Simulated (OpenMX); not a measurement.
The system is ZrO2.

```
Zr O
1.0
     5.42060    0.00000    0.00000
    -1.93807    5.06841    0.00000
    -1.70992   -2.48582    4.88659
Zr O
3 6
Cartesian
  2.7103 0.0000 0.0000
  1.2618 2.8994 2.4417
  0.5109 -0.3168 2.4449
  -0.2266 3.6168 1.1261
  4.1879 -0.5494 1.3953
  0.0888 1.3992 3.4798
  -2.4152 3.1320 3.4912
  1.6838 1.1833 1.4068
  1.9992 -1.0342 3.7605
```

The cell comes from a database or a generator and needn't be the stable form of this composition.

* Program: OpenMX 3.8.5
* Task: single point
* Functional: PBE
* Potentials or basis: OpenMX 2013 PBE set, Zr7.0-s3p2d2, O6.0-s2p2d1, grid cutoff 400 Ry
* k mesh: 7 × 7 × 7
* Occupations: fermi-dirac, width 0.05 eV
* Spin: no spin polarisation

On this cell: pressure 5.0 GPa; largest force 0.642 eV/Å; band gap on the k mesh 3.68 eV, indirect (least direct gap 3.99 eV).

The same run follows on a disturbed copy (atoms moved at random, drawn with an rms of 0.05 Å):

```xyz
9
Lattice="5.4206 0.0000 0.0000 -1.9381 5.0684 0.0000 -1.7099 -2.4858 4.8866" Properties=species:S:1:pos:R:3 pbc="T T T"
Zr    2.6934    0.0065    0.0266
Zr    1.2634    2.8674    2.4075
Zr    0.5390   -0.3196    2.4572
O    -0.2006    3.6412    1.1196
O     4.1521   -0.5537    1.4217
O     0.0772    1.3852    3.5040
O    -2.3441    3.1517    3.5322
O     1.7001    1.1782    1.4259
O     1.9967   -1.0448    3.7241
```

**Question.** What does the disturbed cell give?

**Answer.** The energy moves by +23.8 meV/atom; pressure 6.6 GPa; largest force 1.841 eV/Å; band gap on the k mesh 3.72 eV, indirect (least direct gap 4.01 eV).

Forces on the atoms (eV/Å):
```
Zr   0.871  0.048 -0.717
Zr   0.271  1.059  1.082
Zr  -0.722 -0.107  0.304
O   -0.764 -1.194 -0.316
O    0.913 -0.002  0.214
O    0.251 -0.123 -0.201
O   -1.643 -0.233 -0.797
O    0.005  0.130 -0.143
O    0.815  0.444  0.577
```

Caveats: an odd mesh through Γ misses points on the zone boundary, where band edges often lie; the basis of atomic orbitals isn't converged, which shifts pressures, moduli and gaps.

Run times: of two timed runs behind this (PBE single point; inputs of 9 atoms), the shorter needed 5.1 min of wall time and the longer 5.3 min, on one thread of Arm Neoverse V2. Launch command: `openmx ZrO2.dat -nt 1 > ZrO2.std`. The hosts were shared with other jobs, which can slow a run.
